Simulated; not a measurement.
Runs of the program on MoS2. Symmetry: R3m, No. 160, trigonal system. Conventional cell: a = 3.160 Å, b = 3.160 Å, c = 18.450 Å, α = 90.00°, β = 90.00°, γ = 120.00°. Around Mo (site symmetry 3m) lie 6 S at 2.39 Å. Around S (site symmetry 3m) lie 3 Mo at 2.39 Å. S (site symmetry 3m) has 3 Mo at 2.39 Å as nearest neighbours. Measurements of this composition are mostly on another form, of space group No. 194.

| level | cutoff (eV) | gap on the mesh (eV) | pressure (GPa) | relaxed volume (Å³/atom) |
| --- | --- | --- | --- | --- |
| r2SCAN | 500 | 1.27 | 0.0 | 19.02 |
| RPBE | 420 | (a) | 0.0 | 23.91 |
| PBE | 420 | 1.57 | 0.0 | 21.69 |
| LDA | 420 | 0.73 | 0.0 | 16.90 |
| PBEsol | 420 | 1.02 | 0.0 | 17.91 |
| BLYP | 420 | 1.38 | 0.0 | 29.41 |
| revPBE | 420 | 1.65 | 0.0 | (b) |

Alike in all rows: task relaxation of cell and atoms; potentials or basis built-in PAW; no spin polarisation; cell relaxed; k mesh 10 × 10 × 10; smearing fermi-dirac 0.05 eV.

Problem. Estimate the missing entries.

Solution. (a) 1.56; (b) 25.99.

Caveats: the plane-wave basis is chosen anew once the cell has moved, so the energies of steps on either side of that aren't comparable; the PAW data sets come from PBE, with cores solved anew for the run's functional, which leaves a small shift of forces and pressure (some runs); the volume moved by over 15 % (some runs).

A k mesh can miss the band edges, and the runs leave out spin-orbit coupling on Mo.

Wall time of the runs with 3 atoms in the input: LDA cell relaxation, 28 s; PBEsol cell relaxation, 35 s; r2SCAN cell relaxation, 63 s; RPBE cell relaxation, 70 s; PBE cell relaxation, 72 s; revPBE cell relaxation, 2 min; BLYP cell relaxation, 3 min. They ran on 2 threads of AMD EPYC 7R43 (Zen 3). This isn't a like-for-like benchmark. The hosts were shared, and the program was a development build.
